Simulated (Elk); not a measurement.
An Elk run on CuS with settings drawn from a wide range, so not all are converged; totals and levels move with the basis, and no second program has checked them. These are results of Elk 11.2.3 with local patches, DFT, LDA (Perdew-Zunger), all-electron APW+lo, Dirac cores, scalar-relativistic bands with second-variational spin-orbit coupling, not measurements. Elk's input is in atomic units.

Command: `OMP_NUM_THREADS=1 elk`

```
tasks
  0
  110
  115
  10

xctype
  2

rgkmax
  8.5

gmaxvr
  10

lmaxapw
  6

lmaxo
  6

lmaxi
  3

nrmtscf
  2.5

nempty
  8

epspot
  1e-07

epsengy
  0.0001

maxscl
  100

swidth
  0.002

stype
  3

lradstp
  4

mixtype
  3

hmaxvr
  6

tforce
  .false.

spinorb
  .true.

sppath
  './'

avec
  0.00000000000 4.57980288783 4.57980288783
  4.57980288783 0.00000000000 4.57980288783
  4.57980288783 4.57980288783 0.00000000000

atoms
  2
  'Cu.in'
  1
  0.000000000000 0.000000000000 0.000000000000   0.000 0.000 0.000
  'S.in'
  1
  0.500000000000 0.500000000000 0.500000000000   0.000 0.000 0.000

ngridk
  8 8 8

wplot
  120 100 1
  -0.55 0.3
```

Muffin-tin radii in the species files: S 1.83, Cu 1.99 bohr.

Structure from Materials Project entry mp-1023128 (possibly hypothetical), not relaxed further. The listed cell was then made from it by scaling, straining or moving an atom.

Problem. What does the run give?

Solution. It refused before any iteration.
```
Error(init0): requested spin-polarised run with spin-unpolarised
 exchange-correlation functional
```

The Elk run behind this (2 atoms in its input) lasted 0.02 s of wall time on one thread (processor not recorded).
